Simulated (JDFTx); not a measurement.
Crystal: NaMgF3.

```
Mg Na F
1.0
     3.95084    0.00000    0.00000
     0.00000    3.95084    0.00000
     0.00000    0.00000    3.95084
Mg Na F
1 1 3
Direct
  0.50000 0.50000 0.50000
  0.00000 0.00000 0.00000
  0.00000 0.50000 0.50000
  0.50000 0.00000 0.50000
  0.50000 0.50000 0.00000
```

The cell comes from a database or a generator and needn't be the stable form of this composition.

- Program: JDFTx 1.7.0 (patched build)
- Task: single point
- Functional: PBEsol
- Potentials or basis: PseudoDojo-SR-PBEsol-0.4.1-standard with smoothed tails
- Cutoff: 1197 eV
- Density cutoff: 9578 eV
- k mesh: 7 × 7 × 7
- Occupations: fermi-dirac, width 0.05 eV
- Spin: no spin polarisation

On this cell: pressure -2.4 GPa; largest force zero by symmetry; band gap on the k mesh 5.90 eV, indirect (least direct gap 6.31 eV).

The same run follows on a disturbed copy (atoms moved at random, drawn with an rms of 0.05 Å):

```
CELL_PARAMETERS angstrom
3.95084 0.00000 0.00000
0.00000 3.95084 0.00000
0.00000 0.00000 3.95084
ATOMIC_POSITIONS crystal
Mg 0.48211 0.50057 0.51662
Na 0.00807 0.00638 0.99563
F 0.99512 0.50027 0.50650
F 0.50639 0.99841 0.49856
F 0.50314 0.50818 0.99693
```

Problem. What changes?

Solution. The energy moves by +11.5 meV/atom; pressure -2.0 GPa; largest force 1.000 eV/Å; band gap on the k mesh 5.89 eV, indirect (least direct gap 6.30 eV).

Forces in eV/Å, atoms in the order of the input:
```
Mg   0.634 -0.018 -0.773
Na  -0.104 -0.025  0.048
F   -0.201 -0.050 -0.004
F   -0.176  0.177  0.035
F   -0.152 -0.084  0.696
```

Stress tensor (GPa, compression positive):
```
-2.09  0.03  0.10
 0.03 -2.48  0.01
 0.10  0.01 -1.55
```

Caveats: an odd mesh through Γ misses points on the zone boundary, where band edges often lie.

Of two timed runs behind this (PBEsol single point; inputs of 5 atoms), the shorter took 2.6 min of wall time and the longer 20 min, on one thread of Intel Xeon Platinum 8488C (Sapphire Rapids). Launch command: `jdftx -c 1 -i NaMgF3.in -o NaMgF3.out`. The hosts were shared with other jobs.
